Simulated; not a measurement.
**SrGaSnH under changes of volume**

One of the cells (22.587 Å³/atom); the others are scaled copies at fixed shape and fractional positions:

```
CELL_PARAMETERS angstrom
4.48290 0.00000 0.00000
-2.24145 3.88231 0.00000
0.00000 0.00000 5.19120
ATOMIC_POSITIONS crystal
Sn 0.33333 0.66667 0.45210
Sr 0.00000 0.00000 0.00000
Ga 0.66667 0.33333 0.60060
H 0.66667 0.33333 0.93660
```

| Item | Value |
| --- | --- |
| Program | unnamed code |
| Functional | PBE |
| Potentials or basis | built-in PAW |
| Cutoff | 420 eV (not typed: the program's choice for these potentials) |
| k mesh | 7 × 7 × 5 |
| Occupations | fermi-dirac, width 0.05 eV |
| Spin | no spin polarisation |

| volume (Å³/atom) | energy over the lowest point (meV/atom) | pressure (GPa) | gap on the mesh (eV) | largest force (eV/Å) |
| --- | --- | --- | --- | --- |
| 21.232 | 12.39 | 3.1 | 0.59 | 0.173 |
| 21.683 | 5.29 | 2.0 | 0.57 | 0.116 |
| 22.135 | 1.26 | 0.9 | 0.54 | 0.063 |
| 22.587 | 0.00 | 0.0 | 0.52 | 0.014 |
| 23.039 | ? | ? | ? | ? |
| 23.490 | 4.64 | -1.6 | 0.46 | 0.072 |
| 23.942 | 10.04 | -2.2 | 0.41 | 0.109 |

**Question.** What does the run at 23.039 Å³/atom give?

**Answer.** Energy over the lowest point 1.21 meV/atom; pressure -0.8 GPa; gap on the mesh 0.49 eV; largest force 0.036 eV/Å.

Worked out: A Birch-Murnaghan fit of order 3 (a polynomial in V^(-2/3)) to the other rows has its minimum at 22.58 Å³/atom with B0 = V·E''(V) = 44 GPa and B' = 4.6 at fixed shape and positions, which overstates the stiffness. It gives 1.22 meV/atom at 23.039 Å³/atom, against the run's 1.21, and -dE/dV = -0.8 GPa, against -0.8. A parabola through the other rows of the gap, of slope -1.68 eV per unit of ln V there, gives 0.49 eV, against the run's 0.49.

Energies are extrapolated to zero smearing.

Caveats: odd divisions of the mesh miss points on the zone boundary, where band edges often lie, so the gap on the mesh can be too wide; spin-orbit coupling is left out, which moves the levels of the heavy elements.

A mesh can miss the band edges.

Timing: 7 timed runs behind this (PBE single point; inputs of 4 atoms) took 6.4 to 8.3 s of wall time each (median 6.9 s), on 2 threads of Intel Xeon at 2.7 GHz. Launch command: `dft run input.yaml --threads 2 --pin off --max-ram 5120MiB --backend cpu --events-out ev --progress --plain --runs-dir out`. The hosts were shared with other jobs. The program was a development build.
